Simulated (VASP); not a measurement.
YN:

```
Y N
1.0
     0.00000    2.64799    2.64799
     2.64799    0.00000    2.64799
     2.64799    2.64799    0.00000
Y N
1 1
Direct
  0.00000 0.00000 0.00000
  0.25000 0.25000 0.25000
```

The cell comes from a database or a generator and needn't be the stable form of this composition.

Base run:

| Item | Value |
| --- | --- |
| Program | VASP 6.6.1 |
| Functional | PBE |
| Potentials or basis | VASP PAW PBE potentials, release 64 (Y_sv_GW, N_GW) |
| Cutoff | 450 eV |
| k mesh | 5 × 5 × 5 |
| Occupations | gaussian, width 0.02 eV |
| Spin | no spin polarisation |

Its results: band gap on the k mesh 2.24 eV, indirect (least direct gap 2.48 eV).

After a change of settings the same cell gave: band gap on the k mesh 2.51 eV, indirect (least direct gap 3.06 eV). Which change was it?
A. k mesh from 5 × 5 × 5 to 4 × 4 × 4; further incar settings from ALGO = Normal; EDIFF = 1e-06 to ALGO = Fast; EDIFF = 1e-06; NBANDS = 15
B. k mesh from 5 × 5 × 5 to 3 × 3 × 3
C. cutoff from 450 eV to 500 eV
D. k mesh from 5 × 5 × 5 to 4 × 4 × 4; further incar settings from ALGO = Normal; EDIFF = 1e-06 to ALGO = Fast; EDIFF = 1e-07; NBANDS = 15

B.

Caveats: some runs use coarse meshes; an odd mesh through Γ misses points on the zone boundary, where band edges often lie.

Run times: 6 timed runs behind this (PBE single point; inputs of 2 atoms) needed 4.8 to 7.4 s of wall time each (median 6.5 s), on one MPI rank of various AMD EPYC and Intel Xeon processors. Launch command: `mpirun -np 1 vasp_std > vasp.out`. The hosts were shared with other jobs.
